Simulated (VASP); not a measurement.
TmIr:

```
Ir Tm
1.0
     3.35300    0.00000    0.00000
     0.00000    3.35300    0.00000
     0.00000    0.00000    3.35300
Ir Tm
1 1
Direct
  0.00000 0.00000 0.00000
  0.50000 0.50000 0.50000
```

Base run:

| Property | Result |
| --- | --- |
| Program | VASP 6.6.1 |
| Functional | PBE |
| Potentials or basis | VASP PAW PBE potentials, release 64 (Ir, Tm) |
| Cutoff | 520 eV |
| k mesh | 6 × 6 × 6 |
| Occupations | fermi-dirac, width 0.05 eV |
| Spin | collinear spin, ferromagnetic start |
| Starting moments | [0.6, 2.0] μB |

Its results: pressure 5.3 GPa; net moment 1.52 μB per cell; site moments Ir +0.01; Tm +1.51 μB.

Task: After a change of settings the same cell gave: pressure -2.6 GPa; net moment 1.46 μB per cell; site moments Ir +0.02; Tm +1.46 μB. Which change was it?
A. functional from PBE to revPBE
B. functional from PBE to BLYP
C. functional from PBE to AM05
D. functional from PBE to PW91

Result: C.

AM05 binds more tightly than PBE, so the same cell stands under less pressure.

Caveats: the magnetic or orbital state may not be the lowest; the PAW data sets were made with another functional, which shifts forces and pressure a little (some runs).

Time and hardware: 9 timed runs behind this (inputs of 2 atoms) took 2.6 to 14 min of wall time each (median 3.3 min), on one MPI rank of Intel Xeon Platinum 8488C (Sapphire Rapids). Of these: PBE band structure, 2.6 min; PW91 band structure, 4.4 min. Launch command: `mpirun -np 1 vasp_std > vasp.out`. Each time covers all that its run computed. The hosts were shared with other jobs.
